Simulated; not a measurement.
**W$_{3}$N$_{4}$ under pressure**

The calculation used DFT PBE, scalar-relativistic, plane waves, PAW. Plane waves to 420 eV; Γ-centred k mesh 8×8×8; Fermi-Dirac smearing of 0.15 eV. No spin polarisation. Phonons by linear response, acoustic sum rule imposed.

Relaxed structure:
Space group Pm-3m (No. 221). a = 4.217 Å, b = 4.217 Å, c = 4.217 Å, α = 90.00°, β = 90.00°, γ = 90.00°
```csv
atom,site,symmetry,x,y,z
W,3c,4/mm.m,0.5000,0.5000,0.0000
N,1b,m-3m,0.5000,0.5000,0.5000
N,3d,4/mm.m,0.5000,0.0000,0.0000
```

In a metal, frequencies and elastic constants depend on the k mesh and the smearing, soft modes and shear constants most. Spin–orbit coupling is left out, which matters for heavy elements.

Question: The cell is relaxed again at 8 and 25 GPa. How do volume, gap and optical modes at Γ (cm⁻¹, counted from the lowest optical one; a degenerate one stands once) change?

Answer:
```tsv
	0 GPa	8 GPa	25 GPa
V/V0	1.000	0.978	0.939
gap (eV)	0.00	0.00	0.00
mode 1	312i	317i	318i
mode 4	97i	100i	101i
mode 7	294	326	361
mode 10	395	418	463
mode 13	405	443	510
mode 16	448	470	528
```

Time and hardware: 3 timed runs behind this (PBE phonon) needed 56 s to 2 min of wall time each, on 2 threads of Arm Neoverse V1 or Intel Xeon 6975P-C (Granite Rapids). The hosts were shared with other jobs. The program was a development build.
